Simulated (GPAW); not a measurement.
# MnPt3 (Pm-3m) in GPAW: reference runs

Aim: a first look at MnPt3 with PBEsol, on the cell as given.

Program: GPAW 26.7.0. These are calculated values, not measurements. Logs are shortened: lines on timing, memory, paths and dates and some standing lists are left out, and cuts for length are marked. The log counts tension as positive stress, the text compression.

### 1 The structure

The structure is cubic, space group Pm-3m (No. 221). The conventional cell has a = 3.900 Å, b = 3.900 Å, c = 3.900 Å, α = 90.00°, β = 90.00°, γ = 90.00°. Around Pt (site symmetry 4/mmm) lie 8 Pt at 2.76 Å and 4 Mn at 2.76 Å. Mn (site symmetry m-3m) is surrounded by 12 Pt at 2.76 Å.

### 2 Single point, PBEsol, collinear spin, ferromagnetic start

Input file run.py:

```python
from ase import Atoms
from ase.dft.bandgap import bandgap
from ase.io import write
from ase.units import Bohr, GPa
from gpaw import GPAW, PW, setup_paths
from gpaw.elf import elf_from_dft_calculation

setup_paths.insert(0, '.')

atoms = Atoms(['Pt', 'Pt', 'Pt', 'Mn'],
              cell=[[3.9, 0.0, 0.0],
                    [0.0, 3.9, 0.0],
                    [0.0, 0.0, 3.9]],
              scaled_positions=[[0.5, 0.5, 0.0],
                                [0.5, 0.0, 0.5],
                                [0.0, 0.5, 0.5],
                                [0.0, 0.0, 0.0]],
              pbc=True)
atoms.set_initial_magnetic_moments([0.0, 0.0, 0.0, 4.0])

calc = GPAW(mode=PW(600),
            xc='PBEsol',
            kpts={'size': (7, 7, 7), 'gamma': True},
            occupations={'name': 'fermi-dirac', 'width': 0.05},
            nbands=54,
            convergence={'density': 1e-05, 'energy': 1e-05},
            maxiter=150,
            txt='gpaw.txt')
atoms.calc = calc
energy = atoms.get_potential_energy()
forces = atoms.get_forces()
stress = atoms.get_stress()
calc.write('gs.gpw')
write('result.traj', atoms)
print(f'Energy: {energy:.6f} eV')
print('Forces (eV/A):')
print(forces.round(4))
print('Stress (GPa):', (stress / GPa).round(3))
print('Moments:', calc.get_magnetic_moments().round(3))
print('Fermi level:', round(calc.get_fermi_level(), 4), 'eV')
print(f'Gap: {bandgap(calc)[0]:.4f} eV, direct: {bandgap(calc, direct=True)[0]:.4f} eV')

# fields on the real-space grid
write('density.cube', atoms, data=calc.get_pseudo_density() * Bohr**3)
write('potential.cube', atoms, data=calc.get_electrostatic_potential())
write('spin.cube', atoms, data=(calc.get_pseudo_density(spin=0) - calc.get_pseudo_density(spin=1)) * Bohr**3)
write('elf.cube', atoms, data=elf_from_dft_calculation(calc).data)
```

Potentials or basis: PAW data sets generated in the run's folder for this functional, pw.

The run is started by

```
> gpaw-setup -f PBEsol Mn Pt
> OMP_NUM_THREADS=1 python run.py
```

gpaw.txt:

```text
__  _  _
 | _ |_)|_||  |
 |__||  | ||/\| - 26.7.0

Input parameters:
  mode=PW(ecut=600.0),
  convergence={'density': 1e-05, 'energy': 1e-05},
  kpts=MonkhorstPack(size=(7, 7, 7), gamma=True),
  maxiter=150,
  nbands=54,
  occupations=Occupations(name='fermi-dirac', width=0.05),
  xc=XC(name='PBEsol')

Diagonalizing LCAO Hamiltonian
Converting LCAO to pw mode
   .---------.
  /|         |
 * |         |
 | |         |
 |Pt         |
 | .--Pt-----.
 |/    Pt   /
 Mn--------*

Atoms  # Å, Bohr magnetons
|   | symbol |        x |        y |        z |    initial magnetic moments |
|---|--------|----------|----------|----------|-----------------------------|
| 0 |     Pt | 1.950000 | 1.950000 | 0.000000 | ( 0.0000,  0.0000,  0.0000) |
| 1 |     Pt | 1.950000 | 0.000000 | 1.950000 | ( 0.0000,  0.0000,  0.0000) |
| 2 |     Pt | 0.000000 | 1.950000 | 1.950000 | ( 0.0000,  0.0000,  0.0000) |
| 3 |     Mn | 0.000000 | 0.000000 | 0.000000 | ( 0.0000,  0.0000,  4.0000) |

Unit cell  # Å
| periodic |        x |        y |        z |  lengths |    angles |
|----------|----------|----------|----------|----------|-----------|
|      yes | 3.900000 | 0.000000 | 0.000000 | 3.900000 | 90.000000 |
|      yes | 0.000000 | 3.900000 | 0.000000 | 3.900000 | 90.000000 |
|      yes | 0.000000 | 0.000000 | 3.900000 | 3.900000 | 90.000000 |

Number of symmetries: 48
Symmetry operations  # r_c * U_cc + t_c -> r_c
|    | kind |            matrix            |
|----|------|------------------------------|
|  0 |  E   |  1, 0, 0,  0, 1, 0,  0, 0, 1 |
|  1 |  σ   |  1, 0, 0,  0, 1, 0,  0, 0,-1 |
|  2 |  σ   |  1, 0, 0,  0, 0, 1,  0, 1, 0 |
|  3 |  C4  |  1, 0, 0,  0, 0, 1,  0,-1, 0 |
|  4 |  C4  |  1, 0, 0,  0, 0,-1,  0, 1, 0 |
|  5 |  σ   |  1, 0, 0,  0, 0,-1,  0,-1, 0 |
|  6 |  σ   |  1, 0, 0,  0,-1, 0,  0, 0, 1 |
|  7 |  C2  |  1, 0, 0,  0,-1, 0,  0, 0,-1 |
|  8 |  σ   |  0, 1, 0,  1, 0, 0,  0, 0, 1 |
|  9 |  C2  |  0, 1, 0,  1, 0, 0,  0, 0,-1 |
| 10 |  C3  |  0, 1, 0,  0, 0, 1,  1, 0, 0 |
| 11 |  S6  |  0, 1, 0,  0, 0, 1, -1, 0, 0 |
| 12 |  S6  |  0, 1, 0,  0, 0,-1,  1, 0, 0 |
| 13 |  C3  |  0, 1, 0,  0, 0,-1, -1, 0, 0 |
| 14 |  C4  |  0, 1, 0, -1, 0, 0,  0, 0, 1 |
| 15 |  S4  |  0, 1, 0, -1, 0, 0,  0, 0,-1 |
| 16 |  C3  |  0, 0, 1,  1, 0, 0,  0, 1, 0 |
| 17 |  S6  |  0, 0, 1,  1, 0, 0,  0,-1, 0 |
| 18 |  σ   |  0, 0, 1,  0, 1, 0,  1, 0, 0 |
| 19 |  C4  |  0, 0, 1,  0, 1, 0, -1, 0, 0 |
| 20 |  C2  |  0, 0, 1,  0,-1, 0,  1, 0, 0 |
| 21 |  S4  |  0, 0, 1,  0,-1, 0, -1, 0, 0 |
| 22 |  S6  |  0, 0, 1, -1, 0, 0,  0, 1, 0 |
| 23 |  C3  |  0, 0, 1, -1, 0, 0,  0,-1, 0 |
| 24 |  S6  |  0, 0,-1,  1, 0, 0,  0, 1, 0 |
| 25 |  C3  |  0, 0,-1,  1, 0, 0,  0,-1, 0 |
| 26 |  C4  |  0, 0,-1,  0, 1, 0,  1, 0, 0 |
| 27 |  σ   |  0, 0,-1,  0, 1, 0, -1, 0, 0 |
| 28 |  S4  |  0, 0,-1,  0,-1, 0,  1, 0, 0 |
| 29 |  C2  |  0, 0,-1,  0,-1, 0, -1, 0, 0 |
| 30 |  C3  |  0, 0,-1, -1, 0, 0,  0, 1, 0 |
| 31 |  S6  |  0, 0,-1, -1, 0, 0,  0,-1, 0 |
| 32 |  C4  |  0,-1, 0,  1, 0, 0,  0, 0, 1 |
| 33 |  S4  |  0,-1, 0,  1, 0, 0,  0, 0,-1 |
| 34 |  S6  |  0,-1, 0,  0, 0, 1,  1, 0, 0 |
| 35 |  C3  |  0,-1, 0,  0, 0, 1, -1, 0, 0 |
| 36 |  C3  |  0,-1, 0,  0, 0,-1,  1, 0, 0 |
| 37 |  S6  |  0,-1, 0,  0, 0,-1, -1, 0, 0 |
| 38 |  σ   |  0,-1, 0, -1, 0, 0,  0, 0, 1 |
| 39 |  C2  |  0,-1, 0, -1, 0, 0,  0, 0,-1 |
| 40 |  σ   | -1, 0, 0,  0, 1, 0,  0, 0, 1 |
| 41 |  C2  | -1, 0, 0,  0, 1, 0,  0, 0,-1 |
| 42 |  C2  | -1, 0, 0,  0, 0, 1,  0, 1, 0 |
| 43 |  S4  | -1, 0, 0,  0, 0, 1,  0,-1, 0 |
| 44 |  S4  | -1, 0, 0,  0, 0,-1,  0, 1, 0 |
| 45 |  C2  | -1, 0, 0,  0, 0,-1,  0,-1, 0 |
| 46 |  C2  | -1, 0, 0,  0,-1, 0,  0, 0, 1 |
| 47 |  i   | -1, 0, 0,  0,-1, 0,  0, 0,-1 |

BZ-sampling:
  Number of BZ points: 343
  Number of IBZ points: 20

  Monkhorst-Pack size: [7, 7, 7]
  Monkhorst-Pack shift: [0, 0, 0]

K-points  # in reciprocal-cell coordinates
|     |                                coordinates |     weight |
|-----|--------------------------------------------|------------|
|   0 | (  0.00000000,   0.00000000,   0.00000000) | 0.00291545 |
|   1 | (  0.14285714,   0.00000000,   0.00000000) | 0.01749271 |
|   2 | (  0.14285714,   0.14285714,   0.00000000) | 0.03498542 |
|   3 | (  0.14285714,   0.14285714,   0.14285714) | 0.02332362 |
|   4 | (  0.28571429,   0.00000000,   0.00000000) | 0.01749271 |
|   5 | (  0.28571429,   0.14285714,   0.00000000) | 0.06997085 |
|   6 | (  0.28571429,   0.14285714,   0.14285714) | 0.06997085 |
|   7 | (  0.28571429,   0.28571429,   0.00000000) | 0.03498542 |
|   8 | (  0.28571429,   0.28571429,   0.14285714) | 0.06997085 |
|   9 | (  0.28571429,   0.28571429,   0.28571429) | 0.02332362 |
| ... |                                            |            |
|  19 | (  0.42857143,   0.42857143,   0.42857143) | 0.02332362 |

Plane wave coefficients: 1991
Cutoff: 600.0 eV

Spin-components: 2 (collinear spins)
Bands:           54
Projectors:      24
Spin-degeneracy: 1
Datatype:        complex128

Parallelization:
  kpt:    1
  domain: 1
  band:   1

Density:
  Valence electrons: 63.0
  Components: 2
  Grid points: [24 24 24]
  Charge: 0.0  # |e|

Potential:
  Grid points: [24 24 24]

species:
  Pt:
    name:    Platinum
    Z:       78.0
    valence: 16
    core:    62
    charge:  0.0  # [|e|]
    compensation charges:
      type: gauss
      rc: 0.41  # [Å]
      lmax: 2
    cutoffs:
      filter: 2.26  # [Å]
      core: 2.26  # [Å]
    projectors
    | kind |    occ | energy [eV] | rcut [Å] |
    |------|--------|-------------|----------|
    |   6s |  1.000 |      -5.666 |    1.307 |
    |   5p |  6.000 |     -56.073 |    1.371 |
    |   6p |  0.000 |      -0.783 |    1.371 |
    |   5d |  9.000 |      -6.179 |    1.307 |
    |    s |        |      21.545 |    1.307 |
    |    d |        |      21.032 |    1.307 |

    Using partial waves for Pt as LCAO basis

  Mn:
    name:    Manganese
    Z:       25.0
    valence: 15
    core:    10
    charge:  0.0  # [|e|]
    compensation charges:
      type: gauss
      rc: 0.38  # [Å]
      lmax: 2
    cutoffs:
      filter: 2.14  # [Å]
      core: 0.86  # [Å]
    projectors
    | kind |    occ | energy [eV] | rcut [Å] |
    |------|--------|-------------|----------|
    |   3s |  2.000 |     -85.624 |    1.275 |
    |   4s |  2.000 |      -5.124 |    1.275 |
    |   3p |  6.000 |     -54.486 |    1.281 |
    |   4p |  0.000 |      -1.348 |    1.281 |
    |   3d |  5.000 |      -6.794 |    1.138 |
    |    d |        |      20.417 |    1.138 |

    Using partial waves for Mn as LCAO basis

Reference energy: -1532190.085682  # eV

eigensolver:
  PPCG
  Converge bands: occupied
  niter=2

density mixing:
  MSR1-Mixer
  Pratt-step length: 0.05
  Maximum mixing coefficient: 0.75
  Old densities: 10
  SVD Regularization: 0.005
  Good broyden scale: 1.0
  Trust region scale: 1.0
  Backstep threshold: 4.0
  History deletion threshold: 6.0
  Fourier metric: weight=20.0, sigma=0.015

occupation numbers:
  Fermi-Dirac:
    width: 0.0500  # eV

poisson solver:
  ecut: 4800.0  # eV

xc functional:
  name: PBEsol with 2 nearest neighbor stencil

convergence criteria:
- Maximum integral of absolute [dens]ity change: 1e-05 electrons / valence electron
- Maximum [total energy] change in last 3 cyles: 1e-05 eV / valence electron
- Maximum integral of absolute [eigenst]ate change: 4e-08 eV^2 / valence electron
maximum number of iterations: 150

SCF iterations
|iter     | |      energy | eigst |  dens |  magmom |
|---------|-|-------------|-------|-------|---------|
|iter:   1| |  -37.297112 | +0.46 |       |  +4.0024|
|iter:   2| |  -34.908258 | -1.55 | -0.84 |  +3.9632|
|iter:   3| |  -34.240128 | -2.74 | -1.16 |  +3.9777|
|iter:   4| |  -33.614364 | -2.43 | -1.29 |  +4.0034|
|iter:   5| |  -33.478841 | -2.80 | -1.58 |  +4.0051|
|iter:   6| |  -33.465559 | -3.67 | -1.91 |  +4.0087|
|iter:   7| |  -33.472572 | -2.97 | -2.00 |  +4.0914|
|iter:   8| |  -33.468168 | -4.28 | -2.34 |  +4.1255|
|iter:   9| |  -33.468129 | -4.89 | -2.70 |  +4.1432|
|iter:  10| |  -33.468572c| -4.66 | -3.03 |  +4.1733|
|iter:  11| |  -33.468633c| -6.40 | -3.42 |  +4.1812|
|iter:  12| |  -33.468662c| -6.40 | -3.84 |  +4.1859|
|iter:  13| |  -33.468666c| -7.14 | -4.35 |  +4.1878|
|iter:  14| |  -33.468666c| -8.09c| -5.00 |  +4.1882|
|iter:  15| |  -33.468666c| -8.76c| -5.81c|  +4.1882|

Converged in 15 steps
Energy contributions relative to reference atoms: (reference = -1532190.085682)

Energy contributions:
  Kinetic:         -24.076039
  Coulomb:          18.178503
  Zero:             -1.486808
  External:          0.000000
  Xc:              -26.071788
  Entropy:          -0.025068
  Spinorbit:         0.000000
  ----------------------------
  Free energy:     -33.481200
  Extrapolated:    -33.468666

dipole moment: (-22.156879, -22.156879, -22.156879)  # |e|*Ang

Total magnetic moment: (0.000000, 0.000000, 4.188239)

Local magnetic moments
|        x |        y |        z |
|----------|----------|----------|
| 0.000000 | 0.000000 | 0.140004 |  # Pt   0
| 0.000000 | 0.000000 | 0.140004 |  # Pt   1
| 0.000000 | 0.000000 | 0.140004 |  # Pt   2
| 0.000000 | 0.000000 | 3.629200 |  # Mn   3

Fermi level: 10.990
Eigenvalues  # (at kpt = [0.000, 0.000, 0.000])
| band index |      eig [eV] | occ [0-1] |      eig [eV] | occ [0-1] |
|------------|---------------|-----------|---------------|-----------|
|          0 |       -69.672 |     1.000 |       -65.637 |     1.000 |
|        ... |               |           |               |           |
|         20 |         7.647 |     1.000 |         8.317 |     1.000 |
|         21 |         7.647 |     1.000 |         8.317 |     1.000 |
|         22 |         7.647 |     1.000 |         8.317 |     1.000 |
|         23 |         9.402 |     1.000 |        10.036 |     1.000 |
|         24 |         9.402 |     1.000 |        10.036 |     1.000 |
|         25 |        10.620 |     0.999 |        11.194 |     0.017 |
|         26 |        10.620 |     0.999 |        11.657 |     0.000 |
|         27 |        10.844 |     0.950 |        11.657 |     0.000 |
|         28 |        10.844 |     0.950 |        11.657 |     0.000 |
|         29 |        10.844 |     0.950 |        12.944 |     0.000 |
|         30 |        11.066 |     0.182 |        12.944 |     0.000 |
|         31 |        11.521 |     0.000 |        12.944 |     0.000 |
|         32 |        11.521 |     0.000 |        13.185 |     0.000 |
|         33 |        11.521 |     0.000 |        13.185 |     0.000 |
|         34 |        12.716 |     0.000 |        13.610 |     0.000 |
|        ... |               |           |               |           |
|         53 |        32.101 |     0.000 |        32.739 |     0.000 |

No gap
No difference between direct/indirect transitions

Forces  # eV/Ang
|        x |        y |        z |
|----------|----------|----------|
| -0.00000 | -0.00000 |  0.00000 |  # Pt   0
| -0.00000 |  0.00000 | -0.00000 |  # Pt   1
|  0.00000 |  0.00000 | -0.00000 |  # Pt   2
|  0.00000 |  0.00000 |  0.00000 |  # Mn   3

Stress tensor  # eV/Ang^3
|         x |         y |        z |
|-----------|-----------|----------|
|  0.028886 | -0.000000 | 0.000000 |
| -0.000000 |  0.028886 | 0.000000 |
|  0.000000 |  0.000000 | 0.028886 |

# Writing to gs.gpw (mode='')
```

It took 2.1 min on 1 thread of Arm Neoverse V2, shared host; peak memory 0.25 GiB.

Results:

- Free energy: -33.4812 eV
- Pressure: -4.6 GPa
- Band gap on the k mesh: none (metal or under the smearing width)
- Net moment: 4.19 μB per cell
- Site moments: Pt +0.14; Mn +3.63 μB
